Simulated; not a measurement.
## Does relaxation matter for the field gradients of Ag2P2PbO7?

Start: an entry of the Crystallography Open Database (COD).

Space group P-1 (No. 2); a = 5.5020, b = 7.0080, c = 10.0180 Å, α = 106.63°, β = 93.89°, γ = 110.68°.

```
site  Wyckoff  site symmetry       x       y       z
 Ag1       2i              1  0.0861  0.7666  0.0191
 Ag3       2i              1  0.6620  0.8990  0.2047
  P5       2i              1  0.5098  0.6301  0.8353
  P7       2i              1  0.7311  0.8470  0.6336
  Pb       2i              1  0.1377  0.6339  0.3721
 O11       2i              1  0.9765  0.7944  0.6638
 O13       2i              1  0.6350  0.4611  0.8093
 O15       2i              1  0.6667  0.8397  0.9510
 O17       2i              1  0.6359  0.8045  0.4810
 O19       2i              1  0.4915  0.6879  0.6882
 O21       2i              1  0.2242  0.5382  0.8516
 O23       2i              1  0.7810  0.0812  0.7263
```

One atom of each set is listed.

All values are calculated (DFT, PBE, plane waves and PAW, scalar-relativistic, 420 eV cutoff, Γ-centred 5×4×3 k-points, Fermi–Dirac smearing 0.02 eV), not measured.

The largest force at the start is 1.8 eV/Å. Relaxing the ions at fixed cell moves them by 0.107 Å at most (atom 15, O) and 0.051 Å rms.

```json
{"site": "Ag1", "moved (Å)": "0.046", "first shell before": "6 O at 2.33–2.91 Å; also 2 O at 3.21–3.29 Å, 1 Ag at 3.24 Å", "first shell after": "4 O at 2.32–2.54 Å; also 2 O at 2.89–2.90 Å", "V_zz before (10²¹ V/m²)": "-5.67", "η before": "0.25"}
{"site": "Ag3", "moved (Å)": "0.050", "first shell before": "4 O at 2.31–2.62 Å; also 4 O at 3.03–3.24 Å", "first shell after": "4 O at 2.34–2.64 Å; also 3 O at 3.05–3.21 Å", "V_zz before (10²¹ V/m²)": "7.44", "η before": "0.86"}
{"site": "P5", "moved (Å)": "0.023", "first shell before": "4 O at 1.50–1.64 Å", "first shell after": "4 O at 1.53–1.64 Å", "V_zz before (10²¹ V/m²)": "6.13", "η before": "0.24"}
{"site": "P7", "moved (Å)": "0.013", "first shell before": "4 O at 1.49–1.64 Å", "first shell after": "4 O at 1.52–1.64 Å", "V_zz before (10²¹ V/m²)": "5.62", "η before": "0.63"}
{"site": "Pb", "moved (Å)": "0.033", "first shell before": "5 O at 2.35–2.75 Å; also 1 O at 3.13 Å", "first shell after": "5 O at 2.38–2.73 Å; also 1 O at 3.09 Å", "V_zz before (10²¹ V/m²)": "-13.85", "η before": "0.43"}
{"site": "O11", "moved (Å)": "0.052", "first shell before": "1 P at 1.55 Å", "first shell after": "1 P at 1.54 Å", "V_zz before (10²¹ V/m²)": "7.94", "η before": "0.65"}
{"site": "O13", "moved (Å)": "0.051", "first shell before": "1 P at 1.54 Å", "first shell after": "1 P at 1.55 Å", "V_zz before (10²¹ V/m²)": "8.48", "η before": "0.47"}
{"site": "O15", "moved (Å)": "0.107", "first shell before": "1 P at 1.50 Å", "first shell after": "1 P at 1.53 Å", "V_zz before (10²¹ V/m²)": "7.59", "η before": "0.30"}
{"site": "O17", "moved (Å)": "0.060", "first shell before": "1 P at 1.49 Å", "first shell after": "1 P at 1.52 Å", "V_zz before (10²¹ V/m²)": "7.33", "η before": "0.49"}
{"site": "O21", "moved (Å)": "0.065", "first shell before": "1 P at 1.51 Å", "first shell after": "1 P at 1.54 Å", "V_zz before (10²¹ V/m²)": "7.67", "η before": "0.42"}
```

Task: How do the gradients change?

Result: 

```
site  V_zz after  η after  change of V_zz
 Ag1       -5.66     0.48           +0.01
 Ag3        8.23     0.50           +0.79
  P5        5.45     0.20           -0.68
  P7        5.66     0.46           +0.04
  Pb      -11.08     0.29           +2.77
 O11        7.65     0.61           -0.29
 O13        8.70     0.55           +0.22
 O15        8.51     0.27           +0.92
 O17        8.30     0.44           +0.97
 O21        8.33     0.46           +0.66
```

The largest change of V_zz is on Pb, from -13.85 to -11.08. In per cent, |V_zz| changes by 0 to +11 on Ag, -11 to +1 on P, -20 on Pb, -4 to +13 on O (all sites that start above 0.5). Where |V_zz| stays above 0.1 and the axes keep their order, η moves most on Ag3, from 0.86 to 0.50. On Pb V_xx and V_yy change places (or their axes turn by over 50°), so the two values of η hide a larger change. The table leaves out 2 of the 12 sites, with |V_zz| up to 12.67; their tensors move by 0.57 at most along any direction. The statements above cover all sites.

Spin–orbit coupling is left out, which by the program's warning shifts gradients at and beside heavy atoms such as Pb by some per cent, and by up to a factor of two.
Before: At this cell the principal stresses reach 5 GPa in size with PBE, which can matter for small gradients.

Run times: of two timed runs behind this (inputs of 24 atoms), the shorter needed 34 s of wall time and the longer 2.7 min, on 4 threads of Arm Neoverse V2. Launch command: `dft run input.yaml --threads 4 --pin off --max-ram 8192MiB --backend cpu --events-out ev --progress --plain --runs-dir out`. The hosts were shared, and the program was a development build.
